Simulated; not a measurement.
LiAu:

```
Au Li
1.0
     3.08395    0.00000    0.00000
     0.00000    3.08395    0.00000
     0.00000    0.00000    3.08395
Au Li
1 1
Direct
  0.50000 0.50000 0.50000
  0.00000 0.00000 0.00000
```

The cell comes from a database or a generator and needn't be the stable form of this composition.

| Quantity | Value |
| --- | --- |
| Program | unnamed code |
| Task | single point |
| Functional | PBE |
| Potentials or basis | built-in PAW |
| Cutoff | 420 eV (not typed: the program's choice for these potentials) |
| k mesh | 9 × 9 × 9 |
| Occupations | fermi-dirac, width 0.05 eV |
| Spin | no spin polarisation |

On this cell: pressure 2.7 GPa; largest force zero by symmetry; band gap on the k mesh none (metal or under the smearing width).

The same run follows on a disturbed copy (atoms moved at random, drawn with an rms of 0.05 Å):

```
CELL_PARAMETERS angstrom
3.08395 0.00000 0.00000
0.00000 3.08395 0.00000
0.00000 0.00000 3.08395
ATOMIC_POSITIONS crystal
Au 0.47845 0.51814 0.48006
Li 0.99191 0.00818 0.99706
```

**Question.** What does the disturbed cell give?

**Answer.** The energy (extrapolated to zero smearing) moves by +3.9 meV/atom; pressure 2.8 GPa; largest force 0.215 eV/Å; band gap on the k mesh none (metal or under the smearing width).

Forces in eV/Å, atoms in the order of the input:
```
Au   0.121 -0.090  0.153
Li  -0.121  0.090 -0.153
```

Stress tensor (GPa, compression positive):
```
 2.84 -0.06  0.11
-0.06  2.87 -0.08
 0.11 -0.08  2.82
```

Of two timed runs behind this (PBE single point; inputs of 2 atoms), the shorter took 1.1 s of wall time and the longer 8.7 s, on 2 threads of Intel Xeon at 2.7 GHz. Launch command: `dft run input.yaml --threads 2 --pin off --max-ram 5120MiB --backend cpu --events-out ev --progress --plain --runs-dir out`. The hosts were shared, so the times are rough. The program was a development build.
